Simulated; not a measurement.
Write a Python script for the program, Python API that makes a phonon calculation by linear response of GaS, space group R-3m. Settings: PBEsol, PAW, the default cutoff (420 eV here), 6×6×6 k-points, fixed occupations.

```
CELL_PARAMETERS angstrom
1.80182 1.04028 7.98931
-1.80182 1.04028 7.98931
0.00000 -2.08057 7.98931
ATOMIC_POSITIONS crystal
Ga 0.94918 0.94918 0.94918
Ga 0.05082 0.05082 0.05082
S 0.23805 0.23805 0.23805
S 0.76195 0.76195 0.76195
```

Script `gas_dfpt.py`:
```python
"""DFPT phonons of GaS."""

from pathlib import Path

import dft as az
import numpy as np
from pymatgen.core import Lattice, Structure
from pymatgen.io.ase import AseAtomsAdaptor


def main() -> None:
    pmg_structure = Structure(
        Lattice([[1.80182435, 1.04028377, 7.98930549], [-1.80182435, 1.04028377, 7.98930549], [0.0, -2.08056754, 7.98930549]]),
        ["Ga", "Ga", "S", "S"],
        [
            [0.94917581, 0.94917581, 0.94917581],
            [0.05082419, 0.05082419, 0.05082419],
            [0.23805187, 0.23805187, 0.23805187],
            [0.76194813, 0.76194813, 0.76194813],
        ],
    )
    cell = az.Crystal.from_ase(AseAtomsAdaptor.get_atoms(pmg_structure))

    calc = (
        cell.calculation()
        .occupations("fixed")
        .functional("pbesol")
        .pseudopotentials("paw")
        .kpoints(6, 6, 6)
        .phonons("dfpt")
    )
    done = calc.run(threads=1, pin="off", runs_dir="runs")
    ph = done.phonons

    print("Gamma modes (1/cm):", " ".join(f"{w:.1f}" for w in ph.gamma_omega_inv_cm))
    print("in meV:", " ".join(f"{w * 0.1239842:.2f}" for w in ph.gamma_omega_inv_cm))


if __name__ == "__main__":
    main()
```

```console
$ python gas_dfpt.py
DeckWarning: basis.ecutwfc = 420 eV, auto-derived from the records' recommended cutoffs: set by Ga (normal level)
Gamma modes (1/cm): 0.0 0.0 0.0 70.1 70.1 175.5 282.0 282.0 286.1 286.1 313.2 353.2
in meV: 0.00 0.00 0.00 8.69 8.69 21.76 34.97 34.97 35.47 35.47 38.83 43.79
```
(Warnings from the package without file and line.)

Reading the output:
- The cell isn't relaxed first, so the values belong to this volume.
- No non-analytic term is added, so at the zone centre the longitudinal optical modes of a polar crystal aren't split off.
- The structure comes from a database of computed cells and needn't be a stable or known phase.
- The structure is taken as given; imaginary modes can come from an unrelaxed or unstable start.
- Timing: 2.4 min on 1 thread of Arm Neoverse V2 (shared host), peak memory 1.2 GiB.

(Lines on the test bed's own set-up are left out of the output.)
